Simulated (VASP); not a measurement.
Wanted: the native input for a VASP 6.6.1 run.

| Property | Result |
| --- | --- |
| Task | single point |
| Functional | LDA |
| Potentials or basis | VASP PAW LDA potentials, release 64 (Mo_sv, Se) |
| Cutoff | 520 eV |
| k mesh | 8 × 8 × 1 |
| Occupations | methfessel-paxton, width 0.2 eV |
| Spin | no spin polarisation |
| Dipole correction | no |
| Further INCAR settings | ALGO = Normal; EDIFF = 1e-06; NBANDS = 35 |

The structure of MoSe2 lies in POSCAR:

```
MoSe2
1.0
    3.3430574357      0.0000000000      0.0000000000
   -1.6715282145      2.8951727405      0.0000000000
    0.0000000000      0.0000000000     23.0454260345
Mo Se
2 4
Direct
    0.6666666667      0.3333333333      0.1480370000
    0.3333333333      0.6666666667      0.8519630000
    0.3333333333      0.6666666667      0.2202380000
    0.6666666667      0.3333333333      0.9242390000
    0.3333333333      0.6666666667      0.0757610000
    0.6666666667      0.3333333333      0.7797620000
```

The input as run:

INCAR

```
SYSTEM = MoSe2
PREC = Accurate
ENCUT = 520
EDIFF = 1E-6
ISMEAR = 1
SIGMA = 0.2
LREAL = .False.
LASPH = .True.
NELM = 100
ALGO = Normal
ISIF = 2
LWAVE = .False.
LCHARG = .True.
GGA = CA
LELF = .True.
LVHAR = .True.
NBANDS = 35
```

KPOINTS

```
regular mesh
0
Gamma
  8 8 1
  0 0 0
```

Potentials or basis: VASP PAW LDA potentials, release 64 (Mo_sv, Se).

Launch:

```sh
$ cat potpaw_LDA.64/Mo_sv/POTCAR potpaw_LDA.64/Se/POTCAR > POTCAR
$ mpirun -np 1 vasp_std > vasp.out
```

It gave:

| Item | Value |
| --- | --- |
| Largest force | 0.642 eV/Å |
| Band gap on the k mesh | 1.36 eV, indirect (least direct gap 1.60 eV) |

Wall time 100 s on 1 thread of Intel(R) Xeon(R) Platinum 8488C (Sapphire Rapids), on a shared host, peak memory 0.31 GiB.
